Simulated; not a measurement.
# Relaxing CrW7S16

These are results of an electronic-structure code, DFT PBE+D3(BJ), scalar-relativistic, plane waves, PAW, not measurements. (420 eV cutoff, 3×3×2 k-mesh, shifted by half a step, Gaussian smearing of 0.01 eV, collinear spin)

What was changed: Cr on a W site (Wyckoff letter d), charge +0, atoms relaxed at the host's cell.

Spin-orbit coupling is left out, which matters for the bands and energies of heavy elements. The starting moments were lost, and the run ended without a moment.

In a supercell of 24 atoms the defect feels its periodic images.

Command:

```bash
dft run input.yaml --threads 4 --pin off --max-ram 10240MiB --backend cpu --events-out ev --progress --plain --runs-dir out
```

Input:

```yaml
crystal:
  lattice:
    - [-6.3082356461, 0.0, 0.0]
    - [3.154117823, -5.4630923225, 0.0]
    - [0.0, 0.0, 12.1452389668]
  atoms:
    - { symbol: Cr, position: [0.3277353374, 0.1562503751, 0.7483916494], spin: 3.0 }
    - { symbol: W, position: [0.3333333333, 0.6666666667, 0.7498541533] }
    - { symbol: W, position: [0.8333333333, 0.1666666667, 0.7498541533] }
    - { symbol: W, position: [0.8333333333, 0.6666666667, 0.7498541533] }
    - { symbol: W, position: [0.1666666667, 0.3333333333, 0.2501458467] }
    - { symbol: W, position: [0.1666666667, 0.8333333333, 0.2501458467] }
    - { symbol: W, position: [0.6666666667, 0.3333333333, 0.2501458467] }
    - { symbol: W, position: [0.6666666667, 0.8333333333, 0.2501458467] }
    - { symbol: S, position: [0.3333333333, 0.1666666667, 0.1204864599] }
    - { symbol: S, position: [0.3333333333, 0.6666666667, 0.1204864599] }
    - { symbol: S, position: [0.8333333333, 0.1666666667, 0.1204864599] }
    - { symbol: S, position: [0.8333333333, 0.6666666667, 0.1204864599] }
    - { symbol: S, position: [0.1777487397, 0.3189208453, 0.6128298033] }
    - { symbol: S, position: [0.1601805629, 0.8211058441, 0.615160493] }
    - { symbol: S, position: [0.6641925693, 0.3389369662, 0.6219862702] }
    - { symbol: S, position: [0.6666666667, 0.8333333333, 0.6201982712] }
    - { symbol: S, position: [0.3333333333, 0.1666666667, 0.3798017288] }
    - { symbol: S, position: [0.3333333333, 0.6666666667, 0.3798017288] }
    - { symbol: S, position: [0.8333333333, 0.1666666667, 0.3798017288] }
    - { symbol: S, position: [0.8333333333, 0.6666666667, 0.3798017288] }
    - { symbol: S, position: [0.1667002916, 0.3362227221, 0.8855414003] }
    - { symbol: S, position: [0.1813954217, 0.8282923549, 0.8807274574] }
    - { symbol: S, position: [0.6584924782, 0.3339914208, 0.8809936027] }
    - { symbol: S, position: [0.6666666667, 0.8333333333, 0.8795135401] }
  host:
    lattice:
      - [3.154117823, 0.0, 0.0]
      - [-1.5770589115, 2.7315461613, 0.0]
      - [0.0, 0.0, 12.1452389668]
    atoms:
      - { symbol: W, position: [0.3333333333, 0.6666666667, 0.7498541533] }
      - { symbol: W, position: [0.6666666667, 0.3333333333, 0.2501458467] }
      - { symbol: S, position: [0.3333333333, 0.6666666667, 0.1204864599] }
      - { symbol: S, position: [0.6666666667, 0.3333333333, 0.6201982712] }
      - { symbol: S, position: [0.3333333333, 0.6666666667, 0.3798017288] }
      - { symbol: S, position: [0.6666666667, 0.3333333333, 0.8795135401] }
basis:
  ecutwfc: 420
  xc_grid: 2
kpoints:
  mp_grid: { grid: [3, 3, 2], shift: [0.0, 0.0, 0.5] }
hamiltonian:
  xc: pbe
  dispersion: d3bj
scf:
  occupations: { method: gaussian, width: 0.01 }
output:
  forces: true
  stress: false
  eigenvalues: true
  populations: true
  charged_corrections:
    defect_position: [0.33333333, 0.16666667, 0.74985415]
    epsilon: [[14.1708, 0.0, 0.0], [0.0, 14.1708, 0.0], [0.0, 0.0, 6.6521]]
  write_density: true
  write_potential: true
  elf: true
  volumetric_format: npy
magnetization:
  spin_polarized: true
relax:
  adjacent_minimum: "off"
  f_tol: 0.025
  max_steps: 45
```

F is the free energy.

Steps:

```
step F − F(1) (eV) largest force component (eV/Å)
   1         0.0000                           2.101
   2        -0.6396                           0.812
   3        -0.6927                           0.030
   4        -0.6928                           0.030
   5        -0.6930                           0.001
```

Relaxed structure:

```cif
data_structure
_symmetry_space_group_name_H-M 'P 1'
_symmetry_Int_Tables_number 1
_cell_length_a 6.3082
_cell_length_b 6.3082
_cell_length_c 12.1452
_cell_angle_alpha 90.000
_cell_angle_beta 90.000
_cell_angle_gamma 120.000
_cell_volume 418.55
loop_
_atom_site_label
_atom_site_type_symbol
_atom_site_fract_x
_atom_site_fract_y
_atom_site_fract_z
_atom_site_occupancy
Cr1 Cr 0.33335 0.16559 0.74986 1
W1 W 0.33323 0.66553 0.74986 1
W2 W 0.83341 0.16571 0.74986 1
W3 W 0.83340 0.66553 0.74986 1
W4 W 0.16693 0.33165 0.24986 1
W5 W 0.16694 0.83171 0.24986 1
W6 W 0.66686 0.33164 0.24986 1
W7 W 0.66691 0.83166 0.24986 1
S1 S 0.33358 0.16500 0.12022 1
S2 S 0.33341 0.66491 0.12008 1
S3 S 0.83366 0.16516 0.12009 1
S4 S 0.83366 0.66491 0.12009 1
S5 S 0.17200 0.32693 0.62415 1
S6 S 0.17200 0.84289 0.62414 1
S7 S 0.65604 0.32694 0.62414 1
S8 S 0.66668 0.83226 0.62023 1
S9 S 0.33358 0.16500 0.37950 1
S10 S 0.33341 0.66491 0.37963 1
S11 S 0.83366 0.16516 0.37963 1
S12 S 0.83366 0.66491 0.37963 1
S13 S 0.17200 0.32694 0.87558 1
S14 S 0.17200 0.84290 0.87558 1
S15 S 0.65604 0.32694 0.87558 1
S16 S 0.66668 0.83226 0.87950 1
```

The run converged. The run took 7.5 min on 4 threads of AMD EPYC 7R43 64-Core Processor (Zen 3), with other jobs on the host, peak memory 1.8 GiB.